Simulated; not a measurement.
# TePtSe (P3m1): notebook

The runs below take TePtSe through single point, equation of state, with r2SCAN.

Everything below comes from runs of the program. Logs are shortened: lines on timing, memory, paths and dates and some standing lists are left out, and cuts for length are marked.

**1. The crystal as given**

Symmetry: P3m1, No. 156, trigonal system. The conventional cell has a = 3.908 Å, b = 3.908 Å, c = 5.342 Å, α = 90.00°, β = 90.00°, γ = 120.00°. Pt (site symmetry 3m) is surrounded by 3 Se at 2.59 Å and 3 Te at 2.65 Å. Te (site symmetry 3m) is surrounded by 3 Pt at 2.65 Å. Se (site symmetry 3m) is surrounded by 3 Pt at 2.59 Å.

The cell comes from a database or a generator and needn't be the stable form of this composition.

**2. Single point, r2SCAN, 22.14 Å³/atom (volume scaled by 0.94)**

Contents of input.yaml:

```yaml
crystal:
  lattice:
    - [3.8278967096, 0.0, 0.0]
    - [-1.9139483548, 3.3150557936, 0.0]
    - [0.0, 0.0, 5.2333550116]
  atoms:
    - { symbol: Pt, position: [0.3333333333, 0.6666666667, 0.99248566] }
    - { symbol: Te, position: [0.0, 0.0, 0.25261467] }
    - { symbol: Se, position: [0.6666666667, 0.3333333333, 0.75489867] }
hamiltonian:
  xc: r2scan
  pseudopotentials: { kind: paw }
kpoints:
  mp_grid: { grid: [8, 8, 5] }
scf:
  occupations: { method: fermi_dirac, width: 0.05 }
output:
  forces: true
  stress: true
  eigenvalues: true
```

Potentials or basis: built-in PAW.

Started as:

```console
$ dft run input.yaml --threads 2 --pin off --max-ram 5632MiB --backend cpu --events-out ev --progress --plain --runs-dir out
```

Log:

```text
Warning: RAYON_NUM_THREADS=2 ignored (pool sized by the plan → 2); use --threads N
Engine: dft, x86_64-unknown-linux-gnu
Pseudopotentials: kind: paw
Pseudopotential: Pt, paw, valence charge 18, recommended cutoff 500 eV (meta_gga), Pt.paw
Pseudopotential: Te, paw, valence charge 16, recommended cutoff 500 eV (meta_gga), Te.paw
Pseudopotential: Se, paw, valence charge 16, recommended cutoff 500 eV (meta_gga), Se.paw
Functional definition: r2SCAN
  parameter k0 = 0.174
  parameter k1 = 0.065
  parameter a1 = 4.9479
  exchange = r2scan_x(k0 = k0, k1 = k1, a1 = a1)
  correlation = r2scan_c
Crystal: 3 atoms, lattice volume = 66.410 Å³
Basis set: ecut = 500 eV, 1669 PW (Γ), exchange–correlation on 120×120×160 points (64 copies of the dense FFT grid, shifted against one another)
Bands: 30, of which v1, the nominal top of the filled ones, is band 25 counted from 1 (24 counted from 0)
Symmetry: 6 space group operations
Space group: P3m1 (ITA 156), of the structure as read, at distance tolerance 4.0e-5 Å
k-points: 40 of 320 (time reversal used)
Non-local potential: Pt, projectors of the file, l = 0: 3, l = 1: 2, l = 2: 2, l = 3: 1
Non-local potential: Te, projectors of the file, l = 0: 2, l = 1: 2, l = 2: 2, l = 3: 2
Non-local potential: Se, projectors of the file, l = 0: 2, l = 1: 2, l = 2: 3, l = 3: 1
PAW form: soft (Blöchl's): semilocal exchange-correlation on the pseudo side does not see the compensation charge
PAW frozen core: Pt, regenerated for the run's functional (the file was generated under x = pbe(κ = 0.804, μ = 0.2195149727645171), c = pbe(β = 0.06672455060314922))
PAW frozen core: Te, regenerated for the run's functional (the file was generated under x = pbe(κ = 0.804, μ = 0.2195149727645171), c = pbe(β = 0.06672455060314922))
PAW frozen core: Se, regenerated for the run's functional (the file was generated under x = pbe(κ = 0.804, μ = 0.2195149727645171), c = pbe(β = 0.06672455060314922))
PAW one-centre angular grid: Pt, 590 points (default); XC on 160 Gauss nodes
PAW one-centre angular grid: Te, 590 points (default); XC on 160 Gauss nodes
PAW one-centre angular grid: Se, 590 points (default); XC on 160 Gauss nodes
Initial density: superposition of atomic densities (neutral atoms: chi_scale 0, normalization atom), corrected by the library's trained network
Initial wavefunctions: pseudopotential atomic-orbital guess
Functional: x = r2scan, c = r2scan; τ floored in thin density (d = 2e-4 eV/Å³)
SCF iter   1: F=—  HF=-25010.877095 eV  |F-HF|=—  |Δ(HF+E_count)|=         —  Δρ=6.42e-3  dr2=3.62e-2  dr2_τ=4.73e-2  ethr=1.77e-3  ⟨swp⟩=6.5  Hψ=5190  notcnv=0
preconditioner: auto → LDOS  [insulator: Δε(μ)=0.180 eV  Ē_g=10.273 eV  σ=0.050 eV  W_gap=0.60  n_scr=22 (ndim 8)  ℏωp=21.4 eV  f_vac=0.024  D(μ)=0.73/eV (n_scr^D=2)  ε∞_Penn≈5.3  β→1.0]
SCF iter   2: F=—  HF=-25010.911697 eV  |F-HF|=—  |Δ(HF+E_count)|=   3.46e-2  Δρ=4.33e-3  dr2=2.09e-2  dr2_τ=3.05e-3  ethr=7.24e-5  ⟨swp⟩=2.6  Hψ=2598  notcnv=0  defer=5
SCF iter   3: F=—  HF=-25010.906601 eV  |F-HF|=—  |Δ(HF+E_count)|=   5.10e-3  Δρ=8.13e-4  dr2=3.61e-4  dr2_τ=4.12e-5  ethr=4.18e-5  ⟨swp⟩=2.0  Hψ=2231  notcnv=0  defer=5
SCF iter   4: F=—  HF=-25010.906698 eV  |F-HF|=—  |Δ(HF+E_count)|=   9.64e-5  Δρ=3.05e-4  dr2=1.38e-4  dr2_τ=1.01e-5  ethr=7.22e-7  ⟨swp⟩=2.0  Hψ=2036  notcnv=0  defer=5
SCF iter   5: F=—  HF=-25010.906651 eV  |F-HF|=—  |Δ(HF+E_count)|=   4.69e-5  Δρ=5.65e-5  dr2=2.24e-6  dr2_τ=2.28e-7  ethr=2.76e-7  ⟨swp⟩=2.0  Hψ=1836  notcnv=0  defer=5
SCF iter   6: F=—  HF=-25010.906655 eV  |F-HF|=—  |Δ(HF+E_count)|=   4.04e-6  Δρ=1.56e-5  dr2=1.28e-7  dr2_τ=1.28e-8  ethr=4.49e-9  ⟨swp⟩=2.0  Hψ=1848  notcnv=0  defer=5
SCF iter   7: F=-25010.906655 eV  HF=-25010.906655 eV  |F-HF|=1.49e-9  |Δ(HF+E_count)|=   1.05e-7  Δρ=4.68e-6  dr2=1.33e-8  dr2_τ=2.65e-9  ethr=2.00e-10  ⟨swp⟩=6.5  Hψ=5460  notcnv=0
SCF 1 converged in 7 iterations: F = -25010.906655 eV  dr2 = 1.33e-8
SCF converged after 7 iterations
Free energy (F): -25010.906655 eV
Harris-Foulkes:  -25010.906655 eV  (|F-HF|=1.49e-9)
Internal energy: -25010.900562 eV  (E = F + TS)
E sigma→0 (E₀):  -25010.903609 eV
Entropy (-TS):   -0.006092 eV (-2.031 meV/atom)
Fermi energy:    13.783786 eV
--- Per-component energies (eV) ---
  E_band       = -864.416694
  E_kinetic    = 940.965842
  E_local      = -5737.446252  (includes V_loc(G=0)·N_el)
  E_nonlocal   = -703.815307
  E_hartree    = 2822.250097
  E_xc         = -465.761300
  E_vxc        = -558.324345  (∫ρ·V_xc dr)
  E_paw        = -16092.319421  (= ΣΔE_a)
  E_vpaw       = -484.091079  (= ΣTr[D̂ρ^β])
  E_aug_tail   = -0.000102  (compensation charges beyond the density's cutoff)
  E_vtau       = 33.796760  (kinetic-family band-sum trace: ∫τ·v_τ [+ j·A + Jᵃ·Aᵃ] dr)
  E_ewald      = -5773.062710
  E_core_change = -1.711409  (= ΣΔE_core)
  E_smearing   = -0.006092  (= −TS)
  E_closure    = 0.000000  (closes the sum)
  Σ components = -25010.906655   (vs F -25010.906655, Δ=0.00e0)
--- Forces (eV/Å), atoms counted from 1 ---
  atom   1  Pt    -0.00000000    -0.00000000    -0.20749345
  atom   2  Te     0.00000000     0.00000000     0.86621270
  atom   3  Se    -0.00000000    -0.00000000    -0.65872971
  max |Σ_I F_I| component: 1.05e-5 eV/Å
--- Stress (GPa, compression-positive) ---
        8.822273       0.000000       0.000000
        0.000000       8.822273       0.000000
        0.000000       0.000000       6.325479
  P = ⅓ Tr σ = 7.9900 GPa (79.900 kbar)
--- Band table (eV; the first three rows and the last of 40) ---
  k-point 0: bands = ["-88.0046", "-41.6554", "-41.6554", "-41.5765", "-35.6507", "-35.6507", "-35.6451", "-35.6451", "-35.6426", "-24.9886", "-24.9886", "-24.9584", "-24.9584", "-24.9459", "-2.0759", "1.3545", "6.2280", "7.0773", "7.0773", "9.3249", "9.3249", "10.7099", "12.7904", "12.7904", "14.4528", "15.3123", "15.3123", "17.1069", "19.0924", "20.6437"]
  k-point 1: bands = ["-88.0046", "-41.6554", "-41.6554", "-41.5765", "-35.6507", "-35.6507", "-35.6451", "-35.6451", "-35.6426", "-24.9886", "-24.9886", "-24.9584", "-24.9584", "-24.9459", "-1.9392", "0.9421", "6.8256", "7.0972", "7.0972", "9.3154", "9.3154", "10.7286", "12.6150", "12.6150", "13.6115", "15.6179", "15.6179", "17.5093", "19.6678", "20.4708"]
  k-point 2: bands = ["-88.0046", "-41.6554", "-41.6554", "-41.5765", "-35.6507", "-35.6507", "-35.6451", "-35.6451", "-35.6426", "-24.9886", "-24.9886", "-24.9584", "-24.9584", "-24.9458", "-1.6444", "0.2858", "7.1299", "7.1299", "7.8816", "9.3009", "9.3009", "10.7698", "12.3201", "12.3724", "12.3724", "16.1255", "16.1255", "18.2814", "20.0984", "20.0984"]
  k-point 39: bands = ["-88.0045", "-41.6620", "-41.6599", "-41.5758", "-35.6510", "-35.6508", "-35.6450", "-35.6447", "-35.6424", "-24.9862", "-24.9837", "-24.9595", "-24.9578", "-24.9414", "-0.4880", "1.2590", "6.4600", "7.0903", "7.5925", "8.6905", "9.0634", "9.5409", "9.8318", "10.7743", "11.0987", "15.1147", "16.0052", "19.2407", "20.8502", "21.2640"]
```

It took 15 s on 2 threads of Intel Xeon at 2.50GHz (Skylake/Cascade Lake), shared host; peak memory 0.55 GiB.

Results:

| Item | Value |
| --- | --- |
| Free energy | -25010.9067 eV |
| Pressure | 8.0 GPa |
| Largest force | 0.866 eV/Å |
| Band gap on the k mesh | none (metal or under the smearing width) |

Caveat: the PAW data sets come from PBE, with cores solved anew for the run's functional, which leaves a small shift of forces and pressure.

**3. Single point, r2SCAN, 22.61 Å³/atom (volume scaled by 0.96)**

input.yaml, as its differences from that of step 2:

```diff
@@ -2,5 +2,5 @@
   lattice:
-    - [3.8278967096, 0.0, 0.0]
-    - [-1.9139483548, 3.3150557936, 0.0]
-    - [0.0, 0.0, 5.2333550116]
+    - [3.8548546168, 0.0, 0.0]
+    - [-1.9274273084, 3.3384020261, 0.0]
+    - [0.0, 0.0, 5.2702108387]
   atoms:
@@ -20 +20,5 @@
   eigenvalues: true
+  write_density: true
+  write_potential: true
+  elf: true
+  volumetric_format: npy
```

Potentials or basis: built-in PAW.

Started as:

```console
$ dft run input.yaml --threads 2 --pin off --max-ram 5632MiB --backend cpu --events-out ev --progress --plain --runs-dir out
```

Run time: 19 s. Hardware: 2 threads of Intel Xeon at 2.50GHz (Skylake/Cascade Lake), shared host; peak memory 0.55 GiB.

It converged, with:

| Quantity | Value |
| --- | --- |
| Free energy | -25010.9639 eV |
| Pressure | 5.0 GPa |
| Largest force | 0.558 eV/Å |
| Band gap on the k mesh | none (metal or under the smearing width) |

Caveat: the PAW data sets come from PBE, with cores solved anew for the run's functional, which leaves a small shift of forces and pressure.

**4. Single point, r2SCAN, 23.08 Å³/atom (volume scaled by 0.98)**

input.yaml, as its differences from that of step 3:

```diff
@@ -2,5 +2,5 @@
   lattice:
-    - [3.8548546168, 0.0, 0.0]
-    - [-1.9274273084, 3.3384020261, 0.0]
-    - [0.0, 0.0, 5.2702108387]
+    - [3.8814406612, 0.0, 0.0]
+    - [-1.9407203306, 3.3614262159, 0.0]
+    - [0.0, 0.0, 5.3065582689]
   atoms:
```

Started as:

```console
$ dft run input.yaml --threads 2 --pin off --max-ram 5632MiB --backend cpu --events-out ev --progress --plain --runs-dir out
```

It took 20 s on 2 threads of Intel Xeon at 2.50GHz (Skylake/Cascade Lake), shared host; peak memory 0.54 GiB.

The run converged. Its results:

| Quantity | Value |
| --- | --- |
| Free energy | -25010.9966 eV |
| Pressure | 2.4 GPa |
| Largest force | 0.277 eV/Å |
| Band gap on the k mesh | none (metal or under the smearing width) |

Caveat: the PAW data sets come from PBE, with cores solved anew for the run's functional, which leaves a small shift of forces and pressure.

**5. Single point, r2SCAN, 23.55 Å³/atom**

input.yaml, as its differences from that of step 4:

```diff
@@ -2,5 +2,5 @@
   lattice:
-    - [3.8814406612, 0.0, 0.0]
-    - [-1.9407203306, 3.3614262159, 0.0]
-    - [0.0, 0.0, 5.3065582689]
+    - [3.9076674072, 0.0, 0.0]
+    - [-1.9538337036, 3.3841392442, 0.0]
+    - [0.0, 0.0, 5.34241448]
   atoms:
@@ -20,5 +20 @@
   eigenvalues: true
-  write_density: true
-  write_potential: true
-  elf: true
-  volumetric_format: npy
```

Started as:

```console
$ dft run input.yaml --threads 2 --pin off --max-ram 5632MiB --backend cpu --events-out ev --progress --plain --runs-dir out
```

Run time: 17 s. Hardware: 2 threads of Intel Xeon at 2.50GHz (Skylake/Cascade Lake), shared host; peak memory 0.55 GiB.

Results (log left out):

```yaml
Free_energy: -25011.0075 eV
Pressure: 0.1 GPa
Largest_force: 0.020 eV/Å
Band_gap_on_the_k_mesh: none (metal or under the smearing width)
```

Caveat: the PAW data sets come from PBE, with cores solved anew for the run's functional, which leaves a small shift of forces and pressure.

**6. Single point, r2SCAN, 24.02 Å³/atom (volume scaled by 1.02)**

input.yaml, as its differences from that of step 5:

```diff
@@ -2,5 +2,5 @@
   lattice:
-    - [3.9076674072, 0.0, 0.0]
-    - [-1.9538337036, 3.3841392442, 0.0]
-    - [0.0, 0.0, 5.34241448]
+    - [3.9335467535, 0.0, 0.0]
+    - [-1.9667733767, 3.4065514155, 0.0]
+    - [0.0, 0.0, 5.3777957395]
   atoms:
```

Potentials or basis: built-in PAW.

Started as:

```console
$ dft run input.yaml --threads 2 --pin off --max-ram 5632MiB --backend cpu --events-out ev --progress --plain --runs-dir out
```

Wall time 18 s (2 threads of Intel Xeon at 2.50GHz (Skylake/Cascade Lake), shared host); peak memory 0.55 GiB.

The run converged. Its results:

```yaml
Free_energy: -25010.9991 eV
Pressure: -2.0 GPa
Largest_force: 0.214 eV/Å
Band_gap_on_the_k_mesh: none (metal or under the smearing width)
```

Caveat: the PAW data sets come from PBE, with cores solved anew for the run's functional, which leaves a small shift of forces and pressure.

**7. Single point, r2SCAN, 24.49 Å³/atom (volume scaled by 1.04)**

input.yaml, as its differences from that of step 6:

```diff
@@ -2,5 +2,5 @@
   lattice:
-    - [3.9335467535, 0.0, 0.0]
-    - [-1.9667733767, 3.4065514155, 0.0]
-    - [0.0, 0.0, 5.3777957395]
+    - [3.9590899806, 0.0, 0.0]
+    - [-1.9795449903, 3.4286724991, 0.0]
+    - [0.0, 0.0, 5.4127174695]
   atoms:
@@ -20 +20,5 @@
   eigenvalues: true
+  write_density: true
+  write_potential: true
+  elf: true
+  volumetric_format: npy
```

Started as:

```console
$ dft run input.yaml --threads 2 --pin off --max-ram 5632MiB --backend cpu --events-out ev --progress --plain --runs-dir out
```

Wall time 23 s (2 threads of Intel Xeon at 2.50GHz (Skylake/Cascade Lake), shared host); peak memory 0.55 GiB.

Results (log left out):

- Free energy: -25010.9735 eV
- Pressure: -3.8 GPa
- Largest force: 0.428 eV/Å
- Band gap on the k mesh: none (metal or under the smearing width)

Caveat: the PAW data sets come from PBE, with cores solved anew for the run's functional, which leaves a small shift of forces and pressure.

**8. Single point, r2SCAN, 24.96 Å³/atom (volume scaled by 1.06)**

input.yaml, as its differences from that of step 7:

```diff
@@ -2,5 +2,5 @@
   lattice:
-    - [3.9590899806, 0.0, 0.0]
-    - [-1.9795449903, 3.4286724991, 0.0]
-    - [0.0, 0.0, 5.4127174695]
+    - [3.9843077941, 0.0, 0.0]
+    - [-1.9921538971, 3.4505117662, 0.0]
+    - [0.0, 0.0, 5.4471943065]
   atoms:
```

Started as:

```console
$ dft run input.yaml --threads 2 --pin off --max-ram 5632MiB --backend cpu --events-out ev --progress --plain --runs-dir out
```

It took 23 s on 2 threads of Intel Xeon at 2.50GHz (Skylake/Cascade Lake), shared host; peak memory 0.55 GiB.

The run converged. Its results:

```
Free energy            : -25010.9327 eV
Pressure               : -5.4 GPa
Largest force          : 0.623 eV/Å
Band gap on the k mesh : none (metal or under the smearing width)
```

Caveat: the PAW data sets come from PBE, with cores solved anew for the run's functional, which leaves a small shift of forces and pressure.

**9. Equation of state, r2SCAN**

Potentials or basis: built-in PAW.

This step only gathers the single runs of the series.

Results:

- Equilibrium volume: 23.57 Å³/atom
- Bulk modulus at fixed shape and positions: 109 GPa
- Pressure derivative of the bulk modulus: 4.9

Energy against volume, from the lowest point:
```csv
volume (Å³/atom),energy (meV/atom)
22.137,33.62
22.608,14.54
23.079,3.64
23.550,0.00
24.021,2.80
24.492,11.33
24.962,24.93
```

Caveat: the cell was scaled at fixed shape and fractional positions, which overstates the stiffness of a crystal with free parameters, most of all of layers and chains; the PAW data sets were made with another functional, which shifts forces and pressure a little.
